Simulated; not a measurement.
# MgSc (P1): convergence with wavefunction cutoff

Aim: find how far wavefunction cutoff must go before the results for MgSc settle, at r2SCAN. This setting moves, with any that are tied to it; all else stays.

Program: an electronic-structure code. These are calculated values, not measurements. Logs are shortened: lines on timing, memory, paths and dates and some standing lists are left out, and cuts for length are marked.

## Step 1: The cell of the first run

The typed cell holds 2 atoms: a = 3.596 Å, b = 3.596 Å, c = 3.596 Å, α = 90.00°, β = 90.00°, γ = 90.00°.

The cell comes from a database or a generator and needn't be the stable form of this composition.

The cell isn't the ideal one: atoms moved at random, drawn with an rms of 0.05 Å.

## Step 2: With wavefunction cutoff 200 eV

Contents of input.yaml:

```yaml
crystal:
  lattice:
    - [3.59645124, 0.0, 0.0]
    - [0.0, 3.59645124, 0.0]
    - [0.0, 0.0, 3.59645124]
  atoms:
    - { symbol: Sc, position: [0.506143, 0.488852, 0.506778] }
    - { symbol: Mg, position: [0.003508, 0.005861, -0.003309] }
hamiltonian:
  xc: r2scan
  pseudopotentials: { kind: paw }
kpoints:
  mp_grid: { grid: [5, 5, 5] }
scf:
  occupations: { method: fermi_dirac, width: 0.05 }
output:
  forces: true
  stress: true
  eigenvalues: true
basis:
  ecutwfc: "200 eV"
```

Potentials or basis: built-in PAW.

Command:

```bash
$ dft run input.yaml --threads 2 --pin off --max-ram 5632MiB --backend cpu --events-out ev --progress --plain --runs-dir out
```

The program printed:

```text
Warning: basis.ecutwfc = 200 eV is below the records' recommended 500 eV, and the density's cutoff is lower with it unless basis.ecutrho_ratio is high enough to keep the records' density cutoff: compare with a run at a higher cutoff
Warning: RAYON_NUM_THREADS=2 ignored (pool sized by the plan → 2); use --threads N
Engine: dft, x86_64-unknown-linux-gnu
Pseudopotentials: kind: paw
Pseudopotential: Sc, paw, valence charge 11, recommended cutoff 500 eV (meta_gga), Sc.paw
Pseudopotential: Mg, paw, valence charge 10, recommended cutoff 500 eV (meta_gga), Mg.paw
Functional definition: r2SCAN
  parameter k0 = 0.174
  parameter k1 = 0.065
  parameter a1 = 4.9479
  exchange = r2scan_x(k0 = k0, k1 = k1, a1 = a1)
  correlation = r2scan_c
Crystal: 2 atoms, lattice volume = 46.518 Å³
Basis set: ecut = 200 eV, 305 PW (Γ), exchange–correlation on 72×72×72 points (64 copies of the dense FFT grid, shifted against one another)
Bands: 15, of which v1, the nominal top of the filled ones, is band 11 counted from 1 (10 counted from 0)
Symmetry: 1 space group operations
Space group: P1 (ITA 1), of the structure as read, at distance tolerance 3.6e-5 Å
k-points: 63 of 125 (time reversal used)
Non-local potential: Sc, projectors of the file, l = 0: 3, l = 1: 2, l = 2: 3, l = 3: 1
Non-local potential: Mg, projectors of the file, l = 0: 3, l = 1: 2, l = 2: 1
PAW form: soft (Blöchl's): semilocal exchange-correlation on the pseudo side does not see the compensation charge
PAW frozen core: Sc, regenerated for the run's functional (the file was generated under x = pbe(κ = 0.804, μ = 0.2195149727645171), c = pbe(β = 0.06672455060314922))
PAW frozen core: Mg, regenerated for the run's functional (the file was generated under x = pbe(κ = 0.804, μ = 0.2195149727645171), c = pbe(β = 0.06672455060314922))
PAW one-centre angular grid: Sc, 590 points (default); XC on 160 Gauss nodes
PAW one-centre angular grid: Mg, 302 points (default); XC on 224 Gauss nodes
Initial density: superposition of atomic densities (neutral atoms: chi_scale 0, normalization atom), corrected by the library's trained network
Initial wavefunctions: pseudopotential atomic-orbital guess
Functional: x = r2scan, c = r2scan; τ floored in thin density (d = 2e-4 eV/Å³)
SCF iter   1: F=—  HF=-4063.069418 eV  |F-HF|=—  |Δ(HF+E_count)|=         —  Δρ=4.09e-2  dr2=5.07e-1  dr2_τ=1.29e-1  ethr=1.77e-3  ⟨swp⟩=4.0  Hψ=4144  notcnv=0
preconditioner: auto → none  [insulator: Δε(μ)=0.281 eV  Ē_g=4.370 eV  σ=0.050 eV  W_gap=0.79  n_scr=6 (ndim 8)  ℏωp=12.2 eV  f_vac=0.000  D(μ)=0.89/eV (n_scr^D=6)  ε∞_Penn≈8.8]
SCF iter   2: F=—  HF=-4062.930841 eV  |F-HF|=—  |Δ(HF+E_count)|=   1.39e-1  Δρ=1.32e-2  dr2=9.04e-2  dr2_τ=1.28e-2  ethr=1.77e-3  ⟨swp⟩=2.0  Hψ=2331  notcnv=0
SCF iter   3: F=—  HF=-4062.915114 eV  |F-HF|=—  |Δ(HF+E_count)|=   1.57e-2  Δρ=7.06e-3  dr2=5.58e-3  dr2_τ=2.63e-3  ethr=4.31e-4  ⟨swp⟩=2.0  Hψ=1386  notcnv=0
SCF iter   4: F=—  HF=-4062.917399 eV  |F-HF|=—  |Δ(HF+E_count)|=   2.29e-3  Δρ=1.59e-3  dr2=3.01e-4  dr2_τ=1.69e-4  ethr=2.66e-5  ⟨swp⟩=2.0  Hψ=1830  notcnv=0
SCF iter   5: F=—  HF=-4062.917811 eV  |F-HF|=—  |Δ(HF+E_count)|=   4.12e-4  Δρ=1.52e-4  dr2=5.48e-6  dr2_τ=1.58e-6  ethr=1.43e-6  ⟨swp⟩=2.0  Hψ=1122  notcnv=0
SCF iter   6: F=—  HF=-4062.917818 eV  |F-HF|=—  |Δ(HF+E_count)|=   6.76e-6  Δρ=2.05e-5  dr2=1.87e-7  dr2_τ=9.36e-9  ethr=2.61e-8  ⟨swp⟩=2.0  Hψ=1278  notcnv=0
SCF iter   7: F=-4062.917818 eV  HF=-4062.917818 eV  |F-HF|=2.91e-9  |Δ(HF+E_count)|=   5.54e-8  Δρ=2.77e-6  dr2=4.94e-9  dr2_τ=6.22e-11  ethr=4.76e-10  ⟨swp⟩=3.8  Hψ=3050  notcnv=0
SCF 1 converged in 7 iterations: F = -4062.917818 eV  dr2 = 4.94e-9
SCF converged after 7 iterations
Free energy (F): -4062.917818 eV
Harris-Foulkes:  -4062.917818 eV  (|F-HF|=2.91e-9)
Internal energy: -4062.906457 eV  (E = F + TS)
E sigma→0 (E₀):  -4062.912137 eV
Entropy (-TS):   -0.011361 eV (-5.680 meV/atom)
Fermi energy:    7.638990 eV
--- Per-component energies (eV) ---
  E_band       = -557.155732
  E_kinetic    = 344.823421
  E_local      = -2429.038683  (includes V_loc(G=0)·N_el)
  E_nonlocal   = 169.604405
  E_hartree    = 849.836357
  E_xc         = -128.283390
  E_vxc        = -182.455812  (∫ρ·V_xc dr)
  E_paw        = -1261.468743  (= ΣΔE_a)
  E_vpaw       = -171.780442  (= ΣTr[D̂ρ^β])
  E_aug_tail   = 0.001089  (compensation charges beyond the density's cutoff)
  E_vtau       = 12.015592  (kinetic-family band-sum trace: ∫τ·v_τ [+ j·A + Jᵃ·Aᵃ] dr)
  E_ewald      = -1608.116213
  E_core_change = -0.264700  (= ΣΔE_core)
  E_smearing   = -0.011361  (= −TS)
  E_closure    = 0.000000  (closes the sum)
  Σ components = -4062.917818   (vs F -4062.917818, Δ=0.00e0)
--- Forces (eV/Å), atoms counted from 1 ---
  atom   1  Sc    -0.03673732     0.23404890    -0.13999845
  atom   2  Mg     0.03678028    -0.23404731     0.13991975
  max |Σ_I F_I| component: 7.87e-5 eV/Å
--- Stress (GPa, compression-positive) ---
       -2.845304      -0.022237       0.013354
       -0.022237      -2.896877      -0.084443
        0.013354      -0.084443      -2.863675
  P = ⅓ Tr σ = -2.8686 GPa (-28.686 kbar)
--- Band table (eV; the first three rows and the last of 63) ---
  k-point 0: bands = ["-71.3022", "-45.2336", "-36.2449", "-36.2446", "-36.2435", "-22.4351", "-22.4338", "-22.4334", "1.1760", "7.4739", "7.4763", "10.1867", "10.1897", "10.1912", "13.0465"]
  k-point 1: bands = ["-71.2928", "-45.2311", "-36.2022", "-36.1724", "-36.1718", "-22.4330", "-22.3765", "-22.3762", "1.7091", "7.1630", "7.7395", "9.7311", "9.7346", "10.3415", "11.5128"]
  k-point 2: bands = ["-71.3023", "-45.2286", "-36.3052", "-36.2186", "-36.2180", "-22.5756", "-22.4136", "-22.4131", "3.2094", "5.3508", "8.0980", "9.0590", "9.0625", "10.3802", "11.0115"]
  k-point 62: bands = ["-71.3000", "-45.2245", "-36.2699", "-36.2225", "-36.2104", "-22.5343", "-22.4440", "-22.4258", "4.0905", "6.0832", "7.8804", "8.6352", "9.2044", "9.4630", "11.2701"]
```

Run time: 3.8 s. Hardware: 2 threads of Intel Xeon at 2.50GHz (Skylake/Cascade Lake), shared host; peak memory 0.33 GiB.

What came out:

* Free energy: -4062.9178 eV
* Pressure: -2.9 GPa
* Largest force: 0.275 eV/Å
* Band gap on the k mesh: none (metal or under the smearing width)

## Step 3: With wavefunction cutoff 250 eV

input.yaml, as its differences from that of step 2:

```diff
@@ -20,2 +20,2 @@
 basis:
-  ecutwfc: "200 eV"
+  ecutwfc: "250 eV"
```

Potentials or basis: built-in PAW.

Command:

```bash
$ dft run input.yaml --threads 2 --pin off --max-ram 5632MiB --backend cpu --events-out ev --progress --plain --runs-dir out
```

It took 4.2 s on 2 threads of Intel Xeon at 2.50GHz (Skylake/Cascade Lake), shared host; peak memory 0.35 GiB.

What came out:

```
Free energy            : -4066.5924 eV
Pressure               : -0.1 GPa
Largest force          : 0.303 eV/Å
Band gap on the k mesh : none (metal or under the smearing width)
```

## Step 4: With wavefunction cutoff 300 eV

input.yaml, as its differences from that of step 3:

```diff
@@ -20,2 +20,2 @@
 basis:
-  ecutwfc: "250 eV"
+  ecutwfc: "300 eV"
```

Command:

```bash
$ dft run input.yaml --threads 2 --pin off --max-ram 5632MiB --backend cpu --events-out ev --progress --plain --runs-dir out
```

It took 5.3 s on 2 threads of Intel Xeon at 2.50GHz (Skylake/Cascade Lake), shared host; peak memory 0.39 GiB.

Results:

| Quantity | Value |
| --- | --- |
| Free energy | -4067.0691 eV |
| Pressure | 0.0 GPa |
| Largest force | 0.302 eV/Å |
| Band gap on the k mesh | none (metal or under the smearing width) |

## Step 5: With wavefunction cutoff 350 eV

input.yaml, as its differences from that of step 4:

```diff
@@ -20,2 +20,2 @@
 basis:
-  ecutwfc: "300 eV"
+  ecutwfc: "350 eV"
```

Command:

```bash
$ dft run input.yaml --threads 2 --pin off --max-ram 5632MiB --backend cpu --events-out ev --progress --plain --runs-dir out
```

Wall time 5.9 s (2 threads of Intel Xeon at 2.50GHz (Skylake/Cascade Lake), shared host); peak memory 0.4 GiB.

Results:

```yaml
Free_energy: -4067.1165 eV
Pressure: 0.0 GPa
Largest_force: 0.302 eV/Å
Band_gap_on_the_k_mesh: none (metal or under the smearing width)
```

## Step 6: With wavefunction cutoff 400 eV

input.yaml, as its differences from that of step 5:

```diff
@@ -20,2 +20,2 @@
 basis:
-  ecutwfc: "350 eV"
+  ecutwfc: "400 eV"
```

Potentials or basis: built-in PAW.

Command:

```bash
$ dft run input.yaml --threads 2 --pin off --max-ram 5632MiB --backend cpu --events-out ev --progress --plain --runs-dir out
```

Run time: 6.3 s. Hardware: 2 threads of Intel Xeon at 2.50GHz (Skylake/Cascade Lake), shared host; peak memory 0.41 GiB.

Results (log left out):

* Free energy: -4067.1215 eV
* Pressure: 0.0 GPa
* Largest force: 0.302 eV/Å
* Band gap on the k mesh: none (metal or under the smearing width)

## Step 7: With wavefunction cutoff 450 eV

input.yaml, as its differences from that of step 6:

```diff
@@ -20,2 +20,2 @@
 basis:
-  ecutwfc: "400 eV"
+  ecutwfc: "450 eV"
```

Command:

```bash
$ dft run input.yaml --threads 2 --pin off --max-ram 5632MiB --backend cpu --events-out ev --progress --plain --runs-dir out
```

Wall time 7.6 s (2 threads of Intel Xeon at 2.50GHz (Skylake/Cascade Lake), shared host); peak memory 0.44 GiB.

The run converged. Its results:

```
Free energy            : -4067.1254 eV
Pressure               : 0.0 GPa
Largest force          : 0.302 eV/Å
Band gap on the k mesh : none (metal or under the smearing width)
```

## Step 8: With wavefunction cutoff 500 eV

input.yaml, as its differences from that of step 7:

```diff
@@ -20,2 +20,2 @@
 basis:
-  ecutwfc: "450 eV"
+  ecutwfc: "500 eV"
```

Command:

```bash
$ dft run input.yaml --threads 2 --pin off --max-ram 5632MiB --backend cpu --events-out ev --progress --plain --runs-dir out
```

Run time: 8.9 s. Hardware: 2 threads of Intel Xeon at 2.50GHz (Skylake/Cascade Lake), shared host; peak memory 0.47 GiB.

It converged, with:

```
Free energy            : -4067.1288 eV
Pressure               : 0.0 GPa
Largest force          : 0.302 eV/Å
Band gap on the k mesh : none (metal or under the smearing width)
```

## Step 9: With wavefunction cutoff 600 eV

input.yaml, as its differences from that of step 8:

```diff
@@ -20,2 +20,2 @@
 basis:
-  ecutwfc: "500 eV"
+  ecutwfc: "600 eV"
```

Potentials or basis: built-in PAW.

Command:

```bash
$ dft run input.yaml --threads 2 --pin off --max-ram 5632MiB --backend cpu --events-out ev --progress --plain --runs-dir out
```

It took 10 s on 2 threads of Intel Xeon at 2.50GHz (Skylake/Cascade Lake), shared host; peak memory 0.51 GiB.

The run converged. Its results:

```yaml
Free_energy: -4067.1322 eV
Pressure: 0.0 GPa
Largest_force: 0.302 eV/Å
Band_gap_on_the_k_mesh: none (metal or under the smearing width)
```

## Step 10: With wavefunction cutoff 800 eV

input.yaml, as its differences from that of step 9:

```diff
@@ -20,2 +20,2 @@
 basis:
-  ecutwfc: "600 eV"
+  ecutwfc: "800 eV"
```

Command:

```bash
$ dft run input.yaml --threads 2 --pin off --max-ram 5632MiB --backend cpu --events-out ev --progress --plain --runs-dir out
```

It took 16 s on 2 threads of Intel Xeon at 2.50GHz (Skylake/Cascade Lake), shared host; peak memory 0.61 GiB.

The run converged. Its results:

- Free energy: -4067.1337 eV
- Pressure: 0.0 GPa
- Largest force: 0.302 eV/Å
- Band gap on the k mesh: none (metal or under the smearing width)

## Step 11: Summary

```csv
wavefunction cutoff,"energy less the tightest run, at zero smearing (meV/atom)",pressure (GPa),largest force (eV/Å),SCF cycles,CPU time (s),peak memory (GiB)
200 eV,2108.00,-2.87,0.275,7,6.8,0.33
250 eV,270.74,-0.06,0.303,6,7.7,0.35
300 eV,32.32,-0.01,0.302,6,10,0.39
350 eV,8.61,0.03,0.302,6,11,0.4
400 eV,6.14,0.04,0.302,6,12,0.41
450 eV,4.17,0.05,0.302,6,14,0.44
500 eV,2.45,0.05,0.302,6,17,0.47
600 eV,0.77,0.03,0.302,6,19,0.51
800 eV,0.00,0.04,0.302,6,31,0.61
```

Against the tightest run, the energy stays within 1 meV/atom from 600 eV on; the pressure stays within 0.1 GPa from 250 eV on; the largest force stays within 0.005 eV/Å from 250 eV on. The tightest run that finished is the yardstick and may itself not be fully converged.

Caveats: the PAW data sets come from PBE, with cores solved anew for the run's functional, which leaves a small shift of forces and pressure.
